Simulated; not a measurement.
Least gaps of 7 solids at two levels of theory, each on its r2SCAN cell, computed with an electronic-structure code; one solid is withheld. Hybrids mostly run on coarser meshes. The set is drawn from solids with one anion, without Pb, Bi, Tl or Hg, whose band edges agree at both levels. Spin-unpolarised throughout; all numbers are computed.

```
          solid  PBE (eV)  HSE06 (eV)      edges, PBE
   CeO2 (Fm-3m)      1.93        3.52  K–Γ (0.30) → L
   KNbO3 (Amm2)      2.12        3.42          A₀ → Γ
  LaInO3 (Pnma)      2.92        4.31               Γ
CaSb2O6 (P-31m)      3.06        4.78  H–K (0.50) → Γ
SrMoO4 (I4_1/a)      3.78        5.25               Γ
 Na2WO4 (Fd-3m)      5.16        6.75               Γ
```

Q: Fit a straight line y = a x + b, with x the PBE gap and y the HSE06 gap.

A: n = 6, Σx = 18.970, Σy = 28.030, Σx² = 67.023, Σxy = 95.931. Then a = (nΣxy − ΣxΣy)/(nΣx² − (Σx)²) = 1.037 and b = (Σy − aΣx)/n = +1.392 eV. The standard error of a is 0.062, and the residuals are CeO₂ +0.13, KNbO₃ -0.17, LaInO₃ -0.11, CaSb₂O₆ +0.21, SrMoO₄ -0.06, Na₂WO₄ +0.01 eV.

Q: GaBO₃ (R-3c) has a PBE gap of 4.29 eV. Predict its HSE06 gap.

A: 1.037 × 4.29 + (1.392) = 5.84 eV; the run gives 6.26 eV. The miss, +0.42 eV, is larger than any residual of the fit (largest residual 0.21 eV).

Q: Is the correction a rigid shift, or does it grow with the gap?

A: The slope, 1.037 ± 0.062, can't be told from one, so these rows are served by a rigid shift of +1.51 eV. The row-by-row corrections run from +1.30 to +1.72 eV.

No spin-orbit coupling is included; it can move band edges with weight on the heavy atoms by tenths of an eV.

Where an edge lies off the special points, it is a point of the mesh or the k point where a search put PBE's edge or least direct gap, reused for the other functionals, whose own edges may lie a little apart; PBE's own value is read along its path and can be a few hundredths of an eV high.

The meshes of the hybrids are coarse, so their gaps aren't converged to the digits shown.

Run times: 25 of the runs behind this (inputs of 3 to 20 atoms) needed 0.99 s to 4.5 min of wall time each (median 32 s), on 2 to 4 threads of AMD EPYC 7R13 (Zen 3) or Arm Neoverse V2, plus one NVIDIA H100 GPU for 11 of the runs. Of these: PBE band structure (6 runs), 0.99 to 24 s each on 2 to 4 threads, plus one NVIDIA H100 GPU for 2 of the runs; HSE06 single point (6 runs), 48 s to 4.5 min each on 2 to 4 threads, plus one NVIDIA H100 GPU for 5 of the runs. The times give a sense of scale, and aren't a controlled comparison. The hosts were shared, and the program was a development build.
